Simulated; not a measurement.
The system is Sc.

```
Sc
1.0
     3.30900    0.00000    0.00000
    -1.65450    2.86568    0.00000
     0.00000    0.00000    5.27330
Sc
2
Direct
  0.66667 0.33333 0.75000
  0.33333 0.66667 0.25000
```

Base run:

```yaml
Program: an electronic-structure code
Functional: LDA
Potentials_or_basis: all-electron LAPW, scalar-relativistic
Cutoff: 168 eV (chosen from the basis error)
Basis_error_allowed: 0.001 eV/atom
k_mesh: 9 × 9 × 5
Occupations: fermi-dirac, width 0.05 eV
Spin: no spin polarisation
```

Its results: pressure -5.3 GPa.

Problem. After a change of settings the same cell gave: pressure -2.8 GPa. Which change was it?
A. functional from LDA to PBE
B. functional from LDA to r2SCAN
C. functional from LDA to PBEsol

Solution. C.

PBEsol binds less tightly than LDA, so the same cell stands under more pressure.

Timing: 4 timed runs behind this (inputs of 2 atoms) took 6.4 to 8.4 s of wall time each, on one thread of Arm Neoverse V2. The hosts were shared, so the times are rough. The program was a development build.
